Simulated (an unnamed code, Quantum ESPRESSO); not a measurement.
# The work function of Au(100), 5 layers, one monolayer of Sn on top sites, level by level, part 5 of 6

How much energy does it take to lift an electron out of Au(100), 5 layers, one monolayer of Sn on top sites, and how far do the settings matter?

Quantum ESPRESSO 7.5; plane-wave DFT, PBE, GBRV ultrasoft pseudopotentials; geometry and cross-check by the unnamed code with PAW datasets.

So far. Step 9 (Ground state: PBE, SSSP efficiency): The message: “c_bands (1): too many bands are not converged”. The message is a late symptom: the SCF loop had diverged, with an estimated accuracy of 8.41e+04 Ry in its last cycle. Step 10 (SCF with pw.x: revPBE, GBRV ultrasoft): More iterations help only where the error still falls; otherwise the mixing, the start or the set-up has to change.

## Step 11: SCF with pw.x: vdW-DF-cx, GBRV ultrasoft

Level of this step: plane-wave DFT, vdW-DF-cx, GBRV ultrasoft pseudopotentials made under PBE (Quantum ESPRESSO 7.5). input_dft overrides the functional of the files.

gbrv-vdw-df-cx.in

```
&control
  prefix = 'gbrv-vdw-df-cx'
  outdir = './out'
  pseudo_dir = './pseudo'
  calculation = 'scf'
  tprnfor = .true.
/
&system
  ibrav = 0
  nat = 6
  ntyp = 2
  ecutwfc = 40
  ecutrho = 200
  input_dft = 'vdw-df-cx'
  occupations = 'smearing'
  smearing = 'mv'
  degauss = 0.02
  assume_isolated = 'esm'
  esm_bc = 'bc1'
/
&electrons
  conv_thr = 1e-07
  mixing_beta = 0.4
  electron_maxstep = 120
  mixing_mode = 'local-TF'
/
ATOMIC_SPECIES
  Au  196.9666  au_pbe_v1.uspp.F.UPF
  Sn  118.7100  sn_pbe_v1.4.uspp.F.UPF
CELL_PARAMETERS angstrom
  2.88499566720000 0.00000000000000 0.00000000000000
  0.00000000000000 2.88499566720000 0.00000000000000
  0.00000000000000 0.00000000000000 27.16000000000000
ATOMIC_POSITIONS crystal
  Au  0.000000000000 0.000000000000 -0.205931066139
  Au  0.500000000000 0.500000000000 -0.130820609639
  Au  0.000000000000 0.000000000000 -0.055710153039
  Au  0.500000000000 0.500000000000 0.023735594042
  Au  0.000000000000 0.000000000000 0.104702389562
  Sn  0.000000000000 0.000000000000 0.205931066139
K_POINTS automatic
  8 8 1 0 0 0
```

Run with:

```sh
OMP_NUM_THREADS=1 mpirun -n 4 pw.x -nk 4 -in gbrv-vdw-df-cx.in > gbrv-vdw-df-cx.out
```

What it wrote:

```text
[banner, memory and clock lines left out]
Program PWSCF v.7.5 starts
[citation notice left out]

[...]
Message from routine setup:
[...]
bravais-lattice index     =            0
     lattice parameter (alat)  =       5.4519  a.u.
     unit-cell volume          =    1525.5158 (a.u.)^3
     number of atoms/cell      =            6
     number of atomic types    =            2
     number of electrons       =        69.00
     number of Kohn-Sham states=           42
     kinetic-energy cutoff     =      40.0000  Ry
     charge density cutoff     =     200.0000  Ry
     scf convergence threshold =      1.0E-07
     mixing beta               =       0.4000
     number of iterations used =            8  local-TF  mixing
     Exchange-correlation= VDW-DF-CX
                           (   1   4  27   0   1   0   0)

     Effective Screening Medium Method
     Boundary Conditions: Vacuum-Slab-Vacuum
     total charge in unit cell        =   0.0000
     grid points for fit at edges     =        4

[...]
PseudoPot. # 1 for Au read from file:
     ./pseudo/au_pbe_v1.uspp.F.UPF
     Pseudo is Ultrasoft + core correction, Zval = 11.0
     Generated by new atomic code, or converted to UPF format
     Using radial grid of  985 points,  7 beta functions with:
                l(1) =   0
                l(2) =   0
                l(3) =   1
                l(4) =   1
                l(5) =   2
                l(6) =   2
                l(7) =   3
     Q(r) pseudized with  6 coefficients,  rinner =    1.900   1.900   1.900
                                                       1.900   1.900   1.900
                                                       1.900

     PseudoPot. # 2 for Sn read from file:
     ./pseudo/sn_pbe_v1.4.uspp.F.UPF
     Pseudo is Ultrasoft + core correction, Zval = 14.0
     Generated by new atomic code, or converted to UPF format
     Using radial grid of  891 points,  6 beta functions with:
                l(1) =   0
                l(2) =   0
                l(3) =   1
                l(4) =   1
                l(5) =   2
                l(6) =   2
     Q(r) pseudized with  8 coefficients,  rinner =    1.350   1.350   1.350
                                                       1.350   1.350

     atomic species   valence    mass     pseudopotential
     Au               11.00   196.96660     Au( 1.00)
     Sn               14.00   118.71000     Sn( 1.00)

      8 Sym. Ops. (no inversion) found

[...]
number of k points=    15  Marzari-Vanderbilt smearing, width (Ry)=  0.0200
[...]
Dense  grid:    73007 G-vectors     FFT dimensions: (  25,  25, 240)

     Smooth grid:    52043 G-vectors     FFT dimensions: (  24,  24, 216)

     Check: negative core charge=   -0.000005

     Initial potential from superposition of free atoms

     starting charge      67.9993, renormalised to      69.0000

     negative rho (up, down):  1.273E-04 0.000E+00

     %%%%%%%%%%%%%%%%%%%%%%%%%%%%%%%%%%%%%%%%%%%%%%%%%%%%%%%%%%%%%%%%%%%%%%%%
     %                                                                      %
     % You are using vdW-DF, which was implemented by the Thonhauser group. %
     % possible and the two reviews that describe the various versions:     %
     %                                                                      %
     %                                                                      %
     % If you are calculating stress with vdW-DF, please also cite:         %
     %                                                                      %
     %                                                                      %
     %%%%%%%%%%%%%%%%%%%%%%%%%%%%%%%%%%%%%%%%%%%%%%%%%%%%%%%%%%%%%%%%%%%%%%%%

     %%%%%%%%%%%%%%%%%%%%%%%%%%%%%%%%%%%%%%%%%%%%%%%%%%%%%%%%%%%%%%%%%%%%%%%%
     %                                                                      %
     %  vdW-DF NEWS:                                                        %
     %                                                                      %
     %  * vdW-DF3 is now available. DOI: 10.1021/acs.jctc.0c00471           %
     %    use with input_dft = 'vdW-DF3-opt1' or 'vdW-DF3-opt2'             %
     %                                                                      %
     %  * Unscreened and range-separated hybrid vdW-DF-cx functionals       %
     %    DOI: 10.1063/1.4986522 and 10.1088/1361-648X/ac2ad2               %
     %    use with input_dft = 'vdW-DF-cx0'    and 'vdW-DF-ahcx'            %
     %  * Unscreened and range-separated hybrid vdW-DF2-b86r functionals    %
     %    DOI: 10.1063/1.4986522 and DOI: 10.1103/PhysRevX.12.041003        %
     %    use with input_dft = 'vdW-DF2-br0' and 'vdW-DF2-ahbr'             %
     %                                                                      %
     %%%%%%%%%%%%%%%%%%%%%%%%%%%%%%%%%%%%%%%%%%%%%%%%%%%%%%%%%%%%%%%%%%%%%%%%

     Starting wfcs are   54 randomized atomic wfcs

     Self-consistent Calculation

     iteration #  1     ecut=    40.00 Ry     beta= 0.40
     Davidson diagonalization with overlap
     c_bands:  1 eigenvalues not converged
     ethr =  1.00E-02,  avg # of iterations = 47.0

     negative rho (up, down):  3.217E+00 0.000E+00

     total energy              =    1196.52323669 Ry
     estimated scf accuracy    <    7787.83397503 Ry

     iteration #  2     ecut=    40.00 Ry     beta= 0.40
[...]
c_bands:  3 eigenvalues not converged
[...]
negative rho (up, down):  1.498E+00 0.000E+00

[...]
total energy              =    -300.07159139 Ry
     estimated scf accuracy    <   14578.89410649 Ry

     iteration #  3     ecut=    40.00 Ry     beta= 0.40
[...]
c_bands:  1 eigenvalues not converged
     c_bands:  3 eigenvalues not converged
     c_bands:  1 eigenvalues not converged
[...]
negative rho (up, down):  3.035E+00 0.000E+00

[...]
total energy              =    -730.30920100 Ry
     estimated scf accuracy    <    3274.62864488 Ry

     iteration #  4     ecut=    40.00 Ry     beta= 0.40
[...]
c_bands:  3 eigenvalues not converged
[...]
negative rho (up, down):  3.989E+00 0.000E+00

[...]
total energy              =    -717.27305799 Ry
     estimated scf accuracy    <     995.72449221 Ry

     iteration #  5     ecut=    40.00 Ry     beta= 0.40
[...]
c_bands:  2 eigenvalues not converged
     c_bands:  4 eigenvalues not converged
     c_bands:  1 eigenvalues not converged
[...]
negative rho (up, down):  3.249E+00 0.000E+00

[...]
total energy              =    -744.97618924 Ry
     estimated scf accuracy    <      34.98764492 Ry

     iteration #  6     ecut=    40.00 Ry     beta= 0.40
[...]
negative rho (up, down):  1.427E+00 0.000E+00

[...]
total energy              =    -740.32022466 Ry
     estimated scf accuracy    <      36.34889804 Ry

[...]
iteration # 99     ecut=    40.00 Ry     beta= 0.40
[...]
negative rho (up, down):  7.660E-05 0.000E+00

[...]
total energy              =    -731.61805708 Ry
     estimated scf accuracy    <       0.00000063 Ry

     iteration #100     ecut=    40.00 Ry     beta= 0.40
[...]
negative rho (up, down):  5.721E-05 0.000E+00

[...]
total energy              =    -731.61806724 Ry
     estimated scf accuracy    <       0.00000012 Ry

     iteration #101     ecut=    40.00 Ry     beta= 0.40
[...]
negative rho (up, down):  6.768E-05 0.000E+00

[...]
total energy              =    -731.61807432 Ry
     estimated scf accuracy    <       0.00000020 Ry

     iteration #102     ecut=    40.00 Ry     beta= 0.40
[...]
negative rho (up, down):  5.971E-05 0.000E+00

[...]
End of self-consistent calculation

          k = 0.0000 0.0000 0.0000 (  6599 PWs)   bands (ev):

   -26.3218 -26.1072 -25.7915 -25.7915 -25.6771 -15.1258 -13.9452 -12.8392
   -11.6996 -11.3404 -11.1782 -11.1347 -10.7314 -10.2687  -9.8453  -9.4870
    -9.1857  -9.0398  -9.0398  -8.5027  -8.5027  -8.4256  -8.0555  -7.8364
    -7.8364  -7.8224  -7.6579  -7.3579  -7.1193  -7.1193  -7.0969  -6.8706
    -6.6208  -6.5171  -6.5171  -6.3547  -4.1322  -2.8593  -2.2404  -1.3161
    -0.6777   0.8830

          k = 0.0000 0.1250 0.0000 (  6555 PWs)   bands (ev):

   -26.2722 -26.0747 -25.8232 -25.7889 -25.7027 -14.8406 -13.6030 -12.5413
   -11.4624 -11.1284 -10.9588 -10.9126 -10.5056 -10.0901  -9.7196  -9.3578
    -9.2278  -9.1372  -8.9746  -8.6930  -8.6084  -8.5357  -8.2032  -8.0738
    -7.9363  -7.7099  -7.6899  -7.4858  -7.3842  -7.3603  -7.0747  -6.9334
    -6.7488  -6.7368  -6.4819  -5.4167  -3.4655  -2.4806  -1.8922  -0.9849
    -0.4418   0.4461

[...]
the Fermi energy is    -4.6124 ev

!    total energy              =    -731.61807441 Ry
     estimated scf accuracy    <       0.00000001 Ry
     smearing contrib. (-TS)   =      -0.00212384 Ry
     internal energy E=F+TS    =    -731.61595057 Ry

     The total energy is F=E-TS. E is the sum of the following terms:
     one-electron contribution =   17130.49864701 Ry
     hartree contribution      =   -8534.66308735 Ry
     xc contribution           =    -351.39574262 Ry
     ewald contribution        =   -8976.05576761 Ry

     convergence has been achieved in 102 iterations

     negative rho (up, down):  5.971E-05 0.000E+00

     Forces acting on atoms (cartesian axes, Ry/au):

     atom    1 type  1   force =     0.00000000    0.00000000   -0.00035514
     atom    2 type  1   force =     0.00000000    0.00000000   -0.00189485
     atom    3 type  1   force =     0.00000000    0.00000000    0.01699595
     atom    4 type  1   force =     0.00000000    0.00000000   -0.00149197
     atom    5 type  1   force =     0.00000000    0.00000000   -0.00489897
     atom    6 type  2   force =     0.00000000    0.00000000   -0.00832323

     Total force =     0.019700     Total SCF correction =     0.000794

[...]
```

Hardware: 4 MPI ranks of Arm Neoverse V2, shared host.

Numbers from this step:

```
free energy                                                    : -9954.1710 eV
Fermi energy                                                   : -4.612 eV
vacuum line at the lower end of the cell, over the Fermi level : 5.229 eV
vacuum line at the upper end of the cell, over the Fermi level : 3.995 eV
```

The potential energy, planar mean oscillates, so the rows of the table below give means over windows of 1 Å about each position, cut where the curve ends. Its maxima inside the range that stand out by 2 % of the span (Å: eV): -5.7: -0.933, -4.6: -1.17, -3.5: -1.36, -2.5: -1.30, -1.5: -1.23, -0.5: -0.313, 0.7: -1.20, 1.7: -0.115, 2.8: -1.13, 4.1: 2.02. Its minima: -6.0: -1.51, -5.1: -1.90, -4.1: -2.24, -3.1: -2.25, -2.0: -2.17, -1.0: -2.01, 0.2: -1.98, 1.1: -1.98, 2.4: -1.97, 3.3: -1.75, 5.5: -18.7.

Electrostatic potential energy of an electron; zero at the Fermi level. The potential energy, planar mean by z; means over each step:

```csv
z (Å),"potential energy, planar mean (eV)"
-13,5.23
-12,5.23
-11,5.23
-10,5.23
-9,5.22
-8,5.12
-7,3.66
-6,-0.876
-5,-1.49
-4,-1.78
-3,-1.78
-2,-1.72
-1,-1.43
0,-1.29
1,-1.51
2,-0.992
3,-1.45
4,0.967
5,-9.30
6,-12.4
7,1.73
8,3.79
9,3.97
10,3.99
11,3.99
12,4.00
13,4.00
```

The vacuum levels are read from the outermost 0.7 Å of the cell on either side.

## Step 12: Self-consistent run: no dipole correction

What happens without any correction? The same slab is run as a plain periodic cell.

Level of this step: plane-wave DFT, PBE, GBRV ultrasoft pseudopotentials (Quantum ESPRESSO 7.5).

nodip.in

```
&control
  prefix = 'nodip'
  outdir = './out'
  pseudo_dir = './pseudo'
  calculation = 'scf'
  tprnfor = .true.
/
&system
  ibrav = 0
  nat = 6
  ntyp = 2
  ecutwfc = 40
  ecutrho = 200
  occupations = 'smearing'
  smearing = 'mv'
  degauss = 0.02
/
&electrons
  conv_thr = 1e-07
  mixing_beta = 0.4
  electron_maxstep = 120
  mixing_mode = 'local-TF'
/
ATOMIC_SPECIES
  Au  196.9666  au_pbe_v1.uspp.F.UPF
  Sn  118.7100  sn_pbe_v1.4.uspp.F.UPF
CELL_PARAMETERS angstrom
  2.88499566720000 0.00000000000000 0.00000000000000
  0.00000000000000 2.88499566720000 0.00000000000000
  0.00000000000000 0.00000000000000 27.16000000000000
ATOMIC_POSITIONS crystal
  Au  0.000000000000 0.000000000000 0.305596465400
  Au  0.500000000000 0.500000000000 0.380706921900
  Au  0.000000000000 0.000000000000 0.455817378500
  Au  0.500000000000 0.500000000000 0.535263125581
  Au  0.000000000000 0.000000000000 0.616229921101
  Sn  0.000000000000 0.000000000000 0.717458597678
K_POINTS automatic
  8 8 1 0 0 0
```

Run with:

```sh
OMP_NUM_THREADS=1 mpirun -n 4 pw.x -nk 4 -in nodip.in > nodip.out
```

What it wrote:

```text
[banner, memory and clock lines left out]
Program PWSCF v.7.5 starts
[citation notice left out]

[...]
Message from routine setup:
[...]
bravais-lattice index     =            0
     lattice parameter (alat)  =       5.4519  a.u.
     unit-cell volume          =    1525.5158 (a.u.)^3
     number of atoms/cell      =            6
     number of atomic types    =            2
     number of electrons       =        69.00
     number of Kohn-Sham states=           42
     kinetic-energy cutoff     =      40.0000  Ry
     charge density cutoff     =     200.0000  Ry
     scf convergence threshold =      1.0E-07
     mixing beta               =       0.4000
     number of iterations used =            8  local-TF  mixing
     Exchange-correlation=  SLA  PW   PBX  PBC
                           (   1   4   3   4   0   0   0)

[...]
PseudoPot. # 1 for Au read from file:
     ./pseudo/au_pbe_v1.uspp.F.UPF
     Pseudo is Ultrasoft + core correction, Zval = 11.0
     Generated by new atomic code, or converted to UPF format
     Using radial grid of  985 points,  7 beta functions with:
                l(1) =   0
                l(2) =   0
                l(3) =   1
                l(4) =   1
                l(5) =   2
                l(6) =   2
                l(7) =   3
     Q(r) pseudized with  6 coefficients,  rinner =    1.900   1.900   1.900
                                                       1.900   1.900   1.900
                                                       1.900

     PseudoPot. # 2 for Sn read from file:
     ./pseudo/sn_pbe_v1.4.uspp.F.UPF
     Pseudo is Ultrasoft + core correction, Zval = 14.0
     Generated by new atomic code, or converted to UPF format
     Using radial grid of  891 points,  6 beta functions with:
                l(1) =   0
                l(2) =   0
                l(3) =   1
                l(4) =   1
                l(5) =   2
                l(6) =   2
     Q(r) pseudized with  8 coefficients,  rinner =    1.350   1.350   1.350
                                                       1.350   1.350

     atomic species   valence    mass     pseudopotential
     Au               11.00   196.96660     Au( 1.00)
     Sn               14.00   118.71000     Sn( 1.00)

      8 Sym. Ops. (no inversion) found

[...]
number of k points=    15  Marzari-Vanderbilt smearing, width (Ry)=  0.0200
[...]
Dense  grid:    73007 G-vectors     FFT dimensions: (  25,  25, 240)

     Smooth grid:    52043 G-vectors     FFT dimensions: (  24,  24, 216)

     Check: negative core charge=   -0.000005

     Initial potential from superposition of free atoms

     starting charge      67.9993, renormalised to      69.0000

     negative rho (up, down):  1.266E-04 0.000E+00
     Starting wfcs are   54 randomized atomic wfcs

     Self-consistent Calculation

     iteration #  1     ecut=    40.00 Ry     beta= 0.40
     Davidson diagonalization with overlap
     ethr =  1.00E-02,  avg # of iterations = 13.7

     negative rho (up, down):  6.239E-01 0.000E+00

     total energy              =    -719.89176186 Ry
     estimated scf accuracy    <    5894.44733125 Ry

     iteration #  2     ecut=    40.00 Ry     beta= 0.40
[...]
negative rho (up, down):  1.168E+00 0.000E+00

[...]
total energy              =    -702.49542618 Ry
     estimated scf accuracy    <    3074.85133044 Ry

     iteration #  3     ecut=    40.00 Ry     beta= 0.40
[...]
negative rho (up, down):  9.511E-01 0.000E+00

[...]
total energy              =    -738.24694531 Ry
     estimated scf accuracy    <      27.36017674 Ry

     iteration #  4     ecut=    40.00 Ry     beta= 0.40
[...]
negative rho (up, down):  5.166E-01 0.000E+00

[...]
total energy              =    -735.07312320 Ry
     estimated scf accuracy    <      16.09230847 Ry

     iteration #  5     ecut=    40.00 Ry     beta= 0.40
[...]
negative rho (up, down):  4.816E-01 0.000E+00

[...]
total energy              =    -736.54695527 Ry
     estimated scf accuracy    <      31.06485500 Ry

     iteration #  6     ecut=    40.00 Ry     beta= 0.40
[...]
negative rho (up, down):  2.797E-01 0.000E+00

[...]
total energy              =    -735.06348908 Ry
     estimated scf accuracy    <      16.83750744 Ry

[...]
iteration # 24     ecut=    40.00 Ry     beta= 0.40
[...]
negative rho (up, down):  1.546E-04 0.000E+00

[...]
total energy              =    -734.12324747 Ry
     estimated scf accuracy    <       0.00000573 Ry

     iteration # 25     ecut=    40.00 Ry     beta= 0.40
[...]
negative rho (up, down):  1.579E-04 0.000E+00

[...]
total energy              =    -734.12324835 Ry
     estimated scf accuracy    <       0.00000072 Ry

     iteration # 26     ecut=    40.00 Ry     beta= 0.40
[...]
negative rho (up, down):  1.486E-04 0.000E+00

[...]
total energy              =    -734.12324841 Ry
     estimated scf accuracy    <       0.00000025 Ry

     iteration # 27     ecut=    40.00 Ry     beta= 0.40
[...]
negative rho (up, down):  7.430E-05 0.000E+00

[...]
End of self-consistent calculation

          k = 0.0000 0.0000 0.0000 (  6599 PWs)   bands (ev):

   -16.8576 -16.6506 -16.3387 -16.3387 -16.2216  -5.5557  -4.3729  -3.2698
    -2.1296  -1.7702  -1.6070  -1.5660  -1.1618  -0.7000  -0.2766   0.0817
     0.3701   0.5275   0.5275   1.0593   1.0593   1.1354   1.5039   1.7201
     1.7201   1.7275   1.8990   2.1950   2.4311   2.4311   2.4535   2.6781
     2.9270   3.0292   3.0292   3.1878   5.4108   7.1355   8.4095   9.1040
     9.7108  11.1531

          k = 0.0000 0.1250 0.0000 (  6555 PWs)   bands (ev):

   -16.8086 -16.6184 -16.3699 -16.3361 -16.2468  -5.2701  -4.0314  -2.9722
    -1.8926  -1.5593  -1.3889  -1.3446  -0.9383  -0.5234  -0.1526   0.2092
     0.3330   0.4292   0.5923   0.8695   0.9503   1.0269   1.3530   1.4847
     1.6213   1.8469   1.8598   2.0684   2.1654   2.1921   2.4751   2.6168
     2.7972   2.8109   3.0644   4.1294   6.1050   7.5877   8.6804   9.3919
     9.9123  10.0371

[...]
the Fermi energy is     4.9354 ev

!    total energy              =    -734.12324843 Ry
     estimated scf accuracy    <       0.00000007 Ry
     smearing contrib. (-TS)   =      -0.00214222 Ry
     internal energy E=F+TS    =    -734.12110621 Ry

     The total energy is F=E-TS. E is the sum of the following terms:
     one-electron contribution =   -4356.36926949 Ry
     hartree contribution      =    2232.98746353 Ry
     xc contribution           =    -354.16877310 Ry
     ewald contribution        =    1743.42947284 Ry

     convergence has been achieved in  27 iterations

     negative rho (up, down):  7.430E-05 0.000E+00

     Forces acting on atoms (cartesian axes, Ry/au):

     atom    1 type  1   force =     0.00000000    0.00000000   -0.01381572
     atom    2 type  1   force =     0.00000000    0.00000000   -0.00323033
     atom    3 type  1   force =     0.00000000    0.00000000    0.01804527
     atom    4 type  1   force =     0.00000000    0.00000000   -0.00071437
     atom    5 type  1   force =     0.00000000    0.00000000   -0.00087558
     atom    6 type  2   force =     0.00000000    0.00000000    0.00059072

     Total force =     0.022991     Total SCF correction =     0.000594

[...]
```

(Part 5 of 6 ends here.)

[Logs are printed without paths, hosts, clocks, repeated set-up lines and the standing remarks that a program may print on its own settings, such as how far it seeks lower states.]

[Hosts, paths, dates, database ids (printed as entryN), source tags and the programs' standing remarks are cut or masked in the printed files.]

[Maps of the electrostatic potential energy from the unnamed code leave out the sawtooth potential of an applied field or a dipole correction, so their vacuum need not be flat; planar profiles and work functions include it.]
